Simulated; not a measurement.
# HfRu: do energies and stresses tell the same story?

All numbers below come from an electronic-structure code, DFT PBEsol, scalar-relativistic, plane waves, PAW.

Plane waves to 420 eV, a k mesh through Γ of 14×14×14 on the computed 2-atom cell and Gaussian smearing (0.10 eV); no spin polarisation.

Relaxed cell: Pm-3m, a = 3.209 Å, b = 3.209 Å, c = 3.209 Å, α = 90.00°, β = 90.00°, γ = 90.00°, 2 atoms in the primitive cell. Whether it is the stable form of this composition wasn't checked.

Energies at zero smearing and pressures from the stress tensor, at volumes with shape and atoms relaxed:
| V (Å³/atom) | E − E(first) (meV/atom) | P (GPa) |
| --- | --- | --- |
| 15.528 | 0.00 | 14.93 |
| 16.023 | -33.32 | 6.87 |
| 16.519 | -43.66 | 0.00 |
| 17.015 | -34.36 | -5.88 |
| 17.510 | -8.23 | -10.94 |

Task: Check P = −dE/dV between neighbouring volumes, and get the bulk modulus from the pressures alone.

Result: With 1 eV/Å³ = 160.2 GPa:
```json
{"middle V (Å³/atom)": "15.776", "−ΔE/ΔV (GPa)": "10.772", "mean P (GPa)": "10.900"}
{"middle V (Å³/atom)": "16.271", "−ΔE/ΔV (GPa)": "3.343", "mean P (GPa)": "3.436"}
{"middle V (Å³/atom)": "16.767", "−ΔE/ΔV (GPa)": "-3.006", "mean P (GPa)": "-2.942"}
{"middle V (Å³/atom)": "17.262", "−ΔE/ΔV (GPa)": "-8.450", "mean P (GPa)": "-8.414"}
```

The two differ by 0.13 GPa at most. The mean of two end pressures misses the average over a step by about ΔV² P″/12, up to 0.11 GPa here; with that taken off 0.03 GPa remains. The stress is the derivative of the free energy, not of the energy at zero smearing, and with free energies 0.00 GPa remains. Around V = 16.519 Å³/atom, the two neighbours give B = −V ΔP/ΔV = 16.519 × 12.76 / 0.991 = 212.6 GPa, against B0 = 211.3 GPa from the Birch–Murnaghan fit of the energies.

Spin–orbit coupling is left out, which can shift energies with elements as heavy as these.

Wall-clock times with 2 atoms in the input, where recorded: PBEsol single point (8 runs), 4 to 21 s each; PBEsol cell relaxation, 29 s. They ran on one thread of Arm Neoverse V2. Launch command of the longest: `dft run input.yaml --threads 1 --pin off --max-ram 3072MiB --backend cpu --events-out ev --progress --plain --runs-dir out`. The times give a sense of scale, and aren't a controlled comparison. The hosts were shared, and the program was a development build.
